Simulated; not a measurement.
Compressing WP$_{2}$: a fit and a missing row

WP$_{2}$, C2/m, a = 8.456 Å, b = 3.147 Å, c = 7.450 Å, β = 119.2°. The structure is a COD entry; whether it is the stable form wasn't checked. The program: PBEsol, PAW, 420 eV, Γ-centred 12×12×6 mesh on 6 atoms, Gaussian smearing 0.10 eV; no spin polarisation. Shape and atoms are relaxed at each volume; pressure is positive in compression.

| V (Å³/atom) | P (GPa) |
| --- | --- |
| 12.690 | ? |
| 13.122 | 23.68 |
| 13.555 | 14.49 |
| 13.988 | 6.66 |
| 14.420 | -0.01 |
| 14.853 | -5.65 |
| 15.285 | -10.43 |
| 15.862 | -15.65 |

**Question.** Take V0 = 14.420 Å³/atom, count pressures from its P0 = -0.01 GPa, fit the third-order Birch–Murnaghan form to the other rows, and predict the missing pressure.

**Answer.** With the Eulerian strain f = ½[(V0/V)^(2/3) − 1] and y = (P − P0)/[3f(1 + 2f)^(5/2)], the form is the line y = B0 + 1.5 B0 (B0′ − 4) f. Rows (f, y): 0.03245, 207.9; 0.02105, 207.1; 0.01024, 206.4; -0.00977, 202.2; -0.01905, 200.9; -0.03078, 198.5. Means f = 0.0006900, y = 203.83; Σ(Δf)² = 0.003004, ΣΔfΔy = 0.4630; the slope is their ratio. y = 203.7 + 154.1 f GPa, so B0 = 203.7 GPa and B0′ = 4 + 2 × (154.1)/(3 × 203.7) = 4.50. At V = 12.690, f = 0.04447, y = 210.55 and P = 34.75 GPa. The run gave 34.45 GPa, so the fit is 0.30 GPa too high, a small miss on the scale of the series.

Spin–orbit coupling is left out, which can shift energies with elements as heavy as these.

Wall time of the runs with 6 atoms in the input, where recorded: PBEsol fixed-volume relaxation (7 runs), 2.6 to 3.7 min each; PBEsol cell relaxation, 5.1 min. They ran on one thread of Arm Neoverse V1. The times give a sense of scale, and aren't a controlled comparison. The hosts were shared, so the times are rough. The program was a development build.
